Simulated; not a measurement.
Na2SO4: ²³Na nuclear quadrupole resonance

Cell: a structure deposited in the COD, ions relaxed with PBE at fixed cell.

```
Na S O
1.0
     0.00000    4.87500    6.14500
     2.92500    0.00000    6.14500
     2.92500    4.87500    0.00000
Na S O
4 2 8
Direct
  0.68419 0.31581 0.68419
  0.31581 0.68419 0.31581
  0.56581 0.93419 0.56581
  0.93419 0.56581 0.93419
  0.00000 0.00000 0.00000
  0.25000 0.25000 0.25000
  0.98833 0.87435 0.83039
  0.83039 0.30693 0.98833
  0.30693 0.83039 0.87435
  0.87435 0.98833 0.30693
  0.26167 0.37565 0.41961
  0.41961 0.94307 0.26167
  0.94307 0.41961 0.37565
  0.37565 0.26167 0.94307
```

Sites (sets of like atoms) are named by element and the number of their first atom in this list.

Level of theory: DFT, PBE, plane waves and PAW, scalar-relativistic, 420 eV cutoff, Γ-centred 5×5×5 k-points, Fermi–Dirac smearing 0.02 eV.

²³Na: I = 3/2, Q = 104.0 mb (year-2017 value). Static lattice, zero field.

(1) Predict the zero-field ²³Na lines of each site.

Answers

(1) For I = 3/2 there is one line, ν = (|C_Q|/2)(1 + η²/3)^½.

```json
{"site": "Na", "atoms": "1, 2, 3, 4", "V_zz (10²¹ V/m²)": "-1.14", "C_Q (MHz)": "-2.87", "η": "0.61", "line frequencies (MHz)": "1.52"}
```

The relaxation (4 steps) took 44 s of wall time (44 s of CPU time) and 0.57 GiB at its peak, on 1 thread of Arm Neoverse V2 (aarch64; 8 cores open to the job, memory cap 2.5 GiB, no GPU), a shared host with a load of 0.3 a core.
